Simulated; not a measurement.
The system is MgNi3C.

```xyz
5
Lattice="3.8089 0.0000 0.0000 0.0000 3.8089 0.0000 0.0000 0.0000 3.8089" Properties=species:S:1:pos:R:3 pbc="T T T"
Ni    1.9044    1.9044    0.0000
Ni    1.9044    0.0000    1.9044
Ni    0.0000    1.9044    1.9044
Mg    0.0000    0.0000    0.0000
C     1.9044    1.9044    1.9044
```

- Program: an electronic-structure code
- Task: single point
- Functional: PBE
- Potentials or basis: built-in PAW
- Cutoff: 420 eV (not typed: the program's choice for these potentials)
- k mesh: 7 × 7 × 7
- Occupations: fermi-dirac, width 0.05 eV
- Spin: collinear spin, ferromagnetic start
- Starting moments: [1.0, 1.0, 1.0, 0.0, 0.0] μB

On this cell: pressure 1.4 GPa; largest force zero by symmetry; net moment 0.00 μB per cell; band gap on the k mesh none (metal or under the smearing width).

The same run follows on a disturbed copy (atoms moved at random, drawn with an rms of 0.05 Å):

```
Ni Mg C
1.0
     3.80890    0.00000    0.00000
     0.00000    3.80890    0.00000
     0.00000    0.00000    3.80890
Ni Mg C
3 1 1
Direct
  0.50837 0.49823 0.98278
  0.50610 0.00430 0.50667
  0.00668 0.49767 0.50706
  0.99879 0.00142 0.00292
  0.49061 0.50351 0.49868
```

Question: What changes?

Answer: The energy (extrapolated to zero smearing) moves by +12.9 meV/atom; pressure 2.1 GPa; largest force 1.114 eV/Å; net moment 0.00 μB per cell; band gap on the k mesh none (metal or under the smearing width).

Forces on the atoms (eV/Å):
```
Ni  -0.094  0.073  1.107
Ni  -0.045 -0.136 -0.213
Ni  -0.746  0.082 -0.219
Mg   0.171 -0.073  0.086
C    0.715  0.053 -0.761
```

Stress tensor (GPa, compression positive):
```
2.38 0.03 0.09
0.03 1.48 0.05
0.09 0.05 2.38
```

Caveats: the starting moments weren't kept.

Of two timed runs behind this (PBE single point; inputs of 5 atoms), the shorter needed 9.3 s of wall time and the longer 1.7 min, on 2 threads of Intel Xeon at 2.7 GHz. Launch command: `dft run input.yaml --threads 2 --pin off --max-ram 5120MiB --backend cpu --events-out ev --progress --plain --runs-dir out`. The hosts were shared, so the times are rough. The program was a development build.
